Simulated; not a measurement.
The elements of this relaxed trial crystal are hidden behind letters.

```
lattice vectors (Å)
  -2.3522    2.8567    3.9673
   2.3522   -2.8567    3.9673
   2.3522    2.8567   -3.9673
fractional positions
X 0.0000 0.5000 0.5000
Z 0.5000 0.5000 0.0000
Q 0.6351 0.1351 0.5000
Q 0.3649 0.8649 0.5000
```

The calculation used DFT PBE, scalar-relativistic, plane waves, PAW. Settings of the last relaxation (4-atom cell): 420 eV, 14×14×14 k points, Gaussian smearing of 0.10 eV, no spin polarisation.

* Space group: Immm (No. 71)
* Conventional cell: a = 4.704 Å, b = 5.713 Å, c = 7.935 Å
* Volume per atom: 26.66 Å³
* Density: 3.84 g/cm³
* Formation energy: +0.44 eV/atom
* Gap on the 14×14×14 mesh of the 4-atom cell: 0 eV (a metal)

Energies are uncorrected and count from the elements' standard states at the same level.

Question: X is a p-block element of period 5, Z is a p-block element of period 4 and Q is a p-block element of period 3. Which elements are they?

Answer: X = In, Z = Ga, Q = P, so the formula is InGaP2. Density times volume gives a mean mass of 3.84 × 26.66/1.6605 = 61.7 u per atom, and this set has 61.6 u. Around In lie 2 Ga at 2.86 Å and 2 P at 2.90 Å; Ga has 4 P at 2.58 Å and 2 In at 2.86 Å; P is surrounded by 1 P at 2.14 Å, 2 Ga at 2.58 Å and 1 In at 2.90 Å. Other sets within the hints have nearly the same mass, so mass alone doesn't settle it; this one was computed.

Symmetry constrained the relaxation, so the result can be a saddle point. Another cell of InGaP2 relaxed alike, in R3m (a Materials Project cell), lies 0.75 eV/atom lower, so this cell isn't the stable form at this level.

Wall-clock times with 4 atoms in the input, where recorded: PBE single point, 5.9 s; PBE cell relaxation (3 runs), 48 s to 5.3 min each. They ran on one thread of Intel Xeon Platinum 8488C (Sapphire Rapids). Launch command: `dft run input.yaml --threads 1 --pin off --max-ram 2560MiB --backend cpu --events-out ev --progress --plain --runs-dir out`. This isn't a like-for-like benchmark. The hosts were shared, and the program was a development build.
